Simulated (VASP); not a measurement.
# Al7C3N3 (P6_3mc) in VASP: settings compared, part 2 of 2

VASP 6.6.1. The steps go on from the part before.

**3. Electric field gradients, r2SCAN**

The input, POSCAR:

```
Al7C3N3
1.0
    3.2260000000      0.0000000000      0.0000000000
   -1.6130000000      2.7937979526      0.0000000000
    0.0000000000      0.0000000000     31.7000000000
Al C N
14 6 6
Direct
    0.3333333333      0.6666666667      0.4685030079
    0.6666666667      0.3333333333      0.9685030079
    0.0000000000      0.0000000000      0.3891665071
    0.0000000000      0.0000000000      0.8891665071
    0.0000000000      0.0000000000      0.1080515794
    0.0000000000      0.0000000000      0.6080515794
    0.0000000000      0.0000000000      0.2586920424
    0.0000000000      0.0000000000      0.7586920424
    0.3333333333      0.6666666667      0.1868034471
    0.6666666667      0.3333333333      0.6868034471
    0.3333333333      0.6666666667      0.0300298756
    0.6666666667      0.3333333333      0.5300298756
    0.3333333333      0.6666666667      0.3164021065
    0.6666666667      0.3333333333      0.8164021065
    0.0000000000      0.0000000000      0.3288181289
    0.0000000000      0.0000000000      0.8288181289
    0.3333333333      0.6666666667      0.2480484014
    0.6666666667      0.3333333333      0.7480484014
    0.0000000000      0.0000000000      0.0001409107
    0.0000000000      0.0000000000      0.5001409107
    0.0000000000      0.0000000000      0.1660727331
    0.0000000000      0.0000000000      0.6660727331
    0.3333333333      0.6666666667      0.4113529050
    0.6666666667      0.3333333333      0.9113529050
    0.3333333333      0.6666666667      0.0880183550
    0.6666666667      0.3333333333      0.5880183550
```

The input, INCAR.step1:

```
SYSTEM = Al7C3N3
PREC = Accurate
ENCUT = 520
ISMEAR = -1
SIGMA = 0.05
LREAL = Auto
LASPH = .True.
NELM = 100
NBANDS = 67
GGA = PE
ALGO = Normal
EDIFF = 1E-4
LWAVE = .True.
LCHARG = .False.
```

The input, INCAR.step2:

```
SYSTEM = Al7C3N3
PREC = Accurate
ENCUT = 520
EDIFF = 1E-8
ISMEAR = -1
SIGMA = 0.05
LREAL = Auto
LASPH = .True.
NELM = 100
ALGO = Normal
ISIF = 2
LWAVE = .False.
LCHARG = .False.
METAGGA = R2SCAN
LMIXTAU = .True.
LEFG = .True.
NBANDS = 67
ISTART = 1
```

The input, KPOINTS:

```
regular mesh
0
Gamma
  12 12 1
  0 0 0
```

Potentials or basis: VASP PAW PBE potentials, release 64 (Al, C, N).

On the command line:

```sh
$ cat potpaw_PBE.64/Al/POTCAR potpaw_PBE.64/C/POTCAR potpaw_PBE.64/N/POTCAR > POTCAR
$ cp INCAR.step1 INCAR
$ mpirun -np 1 vasp_std > vasp.out
$ cp INCAR.step2 INCAR
$ mpirun -np 1 vasp_std > vasp.out
```

OUTCAR:

```text
SYSTEM = Al7C3N3
   PREC = Accurate
   ENCUT = 520
   EDIFF = 1E-8
   ISMEAR = -1
   LREAL = Auto
   LASPH = .True.
   NELM = 100
   ISIF = 2
   METAGGA = R2SCAN
   ISTART = 1

 ion  position               nearest neighbor table
   1  0.333  0.667  0.469-  23 1.81  20 2.12  20 2.12  20 2.12  12 2.70  12 2.70  12 2.70   3 3.13
                             3 3.13   3 3.13
   2  0.667  0.333  0.969-  24 1.81  19 2.12  19 2.12  19 2.12  11 2.70  11 2.70  11 2.70   4 3.13
                             4 3.13   4 3.13
   3  0.000  0.000  0.389-  15 1.91  23 1.99  23 1.99  23 1.99  13 2.96  13 2.96  13 2.96   1 3.13
                             1 3.13   1 3.13
   4  0.000  0.000  0.889-  16 1.91  24 1.99  24 1.99  24 1.99  14 2.96  14 2.96  14 2.96   2 3.13
                             2 3.13   2 3.13
   5  0.000  0.000  0.108-  21 1.84  25 1.97  25 1.97  25 1.97  11 3.10  11 3.10  11 3.10   9 3.11
                             9 3.11   9 3.11
[... 1555 lines left out ...]
----------------------------------------------------------------------
 ion       V_xx      V_yy      V_zz     asymmetry (V_yy - V_xx)/ V_zz
----------------------------------------------------------------------
   1      22.765    22.765   -45.529       0.000
   2      22.765    22.765   -45.529       0.000
   3      16.653    16.653   -33.306       0.000
   4      16.653    16.653   -33.306       0.000
   5      12.670    12.670   -25.340       0.000
   6      12.670    12.670   -25.340       0.000
[... 18 lines left out ...]
  25       4.056     4.053    -8.109       0.000
  26       4.056     4.053    -8.109       0.000
----------------------------------------------------------------------

           NMR quadrupolar parameters

 Cq : quadrupolar parameter    Cq=e*Q*V_zz/h
 eta: asymmetry parameters     (V_yy - V_xx)/ V_zz
 Q  : nuclear electric quadrupole moment in mb (millibarn)
----------------------------------------------------------------------
 ion       Cq(MHz)       eta       Q (mb)
----------------------------------------------------------------------
   1      -0.110       0.000       1.000
   2      -0.110       0.000       1.000
   3      -0.081       0.000       1.000
   4      -0.081       0.000       1.000
   5      -0.061       0.000       1.000
   6      -0.061       0.000       1.000
[... 18 lines left out ...]
  25      -0.020       0.000       1.000
  26      -0.020       0.000       1.000
----------------------------------------------------------------------
```

OUTCAR.step1:

```text
SYSTEM = Al7C3N3
   PREC = Accurate
   ENCUT = 520
   ISMEAR = -1
   LREAL = Auto
   LASPH = .True.
   NELM = 100
[... 1505 lines left out ...]
      0.00000      0.00000     19.27524         0.000000      0.000000     -0.008569
[... 18 lines left out ...]
     -0.00000      1.86253      2.79018         0.000000     -0.000000      0.001849
      1.61300      0.93127     18.64018        -0.000000      0.000000      0.001849
 -----------------------------------------------------------------------------------
    total drift:                                0.000000      0.000000      0.009148

  FREE ENERGIE OF THE ION-ELECTRON SYSTEM (eV)
  ---------------------------------------------------
  free  energy   TOTEN  =      -173.3315831988 eV

  energy  without entropy=     -173.3108635408  energy(sigma->0) =     -173.32122337
```

OSZICAR.step1:

```text
N       E                     dE             d eps       ncg     rms          rms(c)
DAV:   1     0.328425155874E+03    0.32843E+03   -0.42543E+04  2546   0.127E+03
DAV:   2    -0.166054980005E+03   -0.49448E+03   -0.46651E+03  3289   0.232E+02
DAV:   3    -0.203744698653E+03   -0.37690E+02   -0.37404E+02  3140   0.659E+01
DAV:   4    -0.204404022450E+03   -0.65932E+00   -0.65760E+00  3108   0.963E+00
DAV:   5    -0.204418636840E+03   -0.14614E-01   -0.14603E-01  3148   0.144E+00    0.285E+01
DAV:   6    -0.173886603676E+03    0.30532E+02   -0.11139E+02  3076   0.318E+01    0.978E+00
DAV:   7    -0.173387272435E+03    0.49933E+00   -0.92378E+00  3204   0.115E+01    0.654E+00
DAV:   8    -0.173427958955E+03   -0.40687E-01   -0.17546E+00  3084   0.497E+00    0.281E+00
DAV:   9    -0.173409840036E+03    0.18119E-01   -0.34172E-01  3156   0.346E+00    0.989E-01
DAV:  10    -0.173331773229E+03    0.78067E-01   -0.75014E-02  3124   0.199E+00    0.427E-01
DAV:  11    -0.173330653312E+03    0.11199E-02   -0.17746E-02  3068   0.666E-01    0.259E-01
DAV:  12    -0.173332050216E+03   -0.13969E-02   -0.10603E-02  3052   0.333E-01    0.170E-01
DAV:  13    -0.173331560672E+03    0.48954E-03   -0.43352E-03  3212   0.255E-01    0.825E-02
DAV:  14    -0.173331583199E+03   -0.22527E-04   -0.88874E-04  2860   0.114E-01
   1 F= -.17333158E+03 E0= -.17332122E+03  d E =-.207197E-01
```

Run time: 29 min. Hardware: 1 thread of Intel Xeon 6975P-C (Granite Rapids), shared host; peak memory 0.51 GiB.

What came out:

| Item | Value |
| --- | --- |
| Free energy | -229.3494 eV |
| Pressure | 1.1 GPa |
| Largest force | 0.222 eV/Å |
| Band gap on the k mesh | none (metal or under the smearing width) |

Forces in eV/Å, atoms in the order of the input:
```
Al   0.000  0.000 -0.075
Al   0.000  0.000 -0.075
Al   0.000  0.000 -0.163
Al   0.000  0.000 -0.163
Al   0.000  0.000  0.173
Al   0.000  0.000  0.173
Al   0.000  0.000  0.056
Al   0.000  0.000  0.056
Al   0.000  0.000  0.086
Al   0.000  0.000  0.086
Al   0.000  0.000  0.056
Al   0.000  0.000  0.056
Al   0.000  0.000 -0.070
Al   0.000  0.000 -0.070
C    0.000  0.000  0.030
C    0.000  0.000  0.030
C    0.000  0.000  0.001
C    0.000  0.000  0.001
C    0.000  0.000  0.018
C    0.000  0.000  0.018
N    0.000  0.000 -0.162
N    0.000  0.000 -0.162
N    0.000  0.000  0.222
N    0.000  0.000  0.222
N    0.000  0.000 -0.171
N    0.000  0.000 -0.171
```

Electric field gradients, principal values (V/Å²):
```csv
atom,Vxx,Vyy,Vzz
1 Al,22.765,22.765,-45.529
2 Al,22.765,22.765,-45.529
3 Al,16.653,16.653,-33.306
4 Al,16.653,16.653,-33.306
5 Al,12.670,12.670,-25.340
6 Al,12.670,12.670,-25.340
7 Al,-31.306,-31.306,62.611
8 Al,-31.306,-31.306,62.611
9 Al,11.228,11.228,-22.457
10 Al,11.228,11.228,-22.457
11 Al,17.859,17.859,-35.718
12 Al,17.859,17.859,-35.718
13 Al,-25.559,-25.559,51.118
14 Al,-25.559,-25.559,51.118
15 C,-6.805,-6.807,13.612
16 C,-6.805,-6.807,13.612
17 C,-6.499,-6.501,13.000
18 C,-6.499,-6.501,13.000
19 C,0.993,0.994,-1.987
20 C,0.993,0.994,-1.987
21 N,4.218,4.222,-8.441
22 N,4.218,4.222,-8.441
23 N,2.685,2.688,-5.373
24 N,2.685,2.688,-5.373
25 N,4.053,4.056,-8.109
26 N,4.053,4.056,-8.109
```

Caveat: the PAW data sets were made with another functional, which shifts forces and pressure a little.
